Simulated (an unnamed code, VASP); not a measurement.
**BiSe in VASP and in the unnamed code**

The input INCAR:

```
PREC = Accurate
ENCUT = 520
EDIFF = 1E-6
ISMEAR = 0
SIGMA = 0.05
LREAL = F
LASPH = T
NELM = 60
ALGO = Fast
ISIF = 2
LWAVE = F
LCHARG = F
GGA = PE
NBANDS = 18
```

Contents of KPOINTS:

```
Automatic mesh
0
Gamma
  8 8 8
```

The input POSCAR:

```
BiSe
4.2356
    0.000000000000      0.707101709321      0.707101709321
    0.707101709321      0.000000000000      0.707101709321
    0.707101709321      0.707101709321      0.000000000000
Bi Se
1 1
Direct
    0.0000000000      0.0000000000      0.0000000000
    0.5000000000      0.5000000000      0.5000000000
```

The input input.yaml:

```yaml
crystal:
  lattice:
    - [0.0, 2.995, 2.995]
    - [2.995, 0.0, 2.995]
    - [2.995, 2.995, 0.0]
  atoms:
    - { symbol: Bi, position_ang: [0.0, 0.0, 0.0] }
    - { symbol: Se, position_ang: [2.995, 2.995, 2.995] }
hamiltonian:
  xc: pbe
  pseudopotentials: { kind: nc, accuracy: standard, xc_functional: lda }
kpoints:
  mp_grid: { grid: [8, 8, 8] }
scf:
  occupations: { method: gaussian, width: 0.05 }
  n_extra_bands: 6
output:
  forces: true
  stress: true
  eigenvalues: true
  dos: { projected: true, de: 0.05, nscf_kmesh: { grid: [12, 12, 12] } }
```

Measurements of this composition are mostly on another form, of space group No. 164.

Alike in both runs: functional PBE; k mesh 8 × 8 × 8; occupations gaussian, width 0.05 eV; no spin polarisation.

|  | VASP | unnamed code |
| --- | --- | --- |
| version | VASP 6.6.1 | unnamed code |
| potentials or method | VASP PAW PBE potentials, release 64 (Bi_d, Se) | PseudoDojo standard (LDA files) |
| plane-wave cutoff (eV) | 520 | 1170 |
| valence electrons in the cell | 21 | 31 |
| task | single point | projected density of states |

```tsv
	VASP	unnamed code	unnamed code less VASP
gap on the k mesh at the Fermi level (eV)	none	none	-
pressure (GPa)	5.9	6.0	+0.07
```

A gap of «none» marks a metal or a gap that the smearing closes. With one functional, cell and mesh, what is left measures potentials, basis and numerics. The two sets of potentials don't hold the same shells in valence.

Caveats: spin-orbit coupling is left out, which moves the levels of the heavy elements; the potentials were made for another functional, which shifts forces and pressure (unnamed code); the density of states is complete only up to the lowest level of the last band computed (unnamed code).

Run times:

- unnamed code: 20 s of wall time on 1 thread of an Arm Neoverse V1, started by `dft run input.yaml --threads 1 --pin off --max-ram 2560MiB --backend cpu --events-out ev --progress --plain --runs-dir out`.

Each time is that of a single run on a host shared with other jobs, which can slow it. A run may also have computed things that aren't shown. The unnamed code was a development build. These times show the scale of the cost.
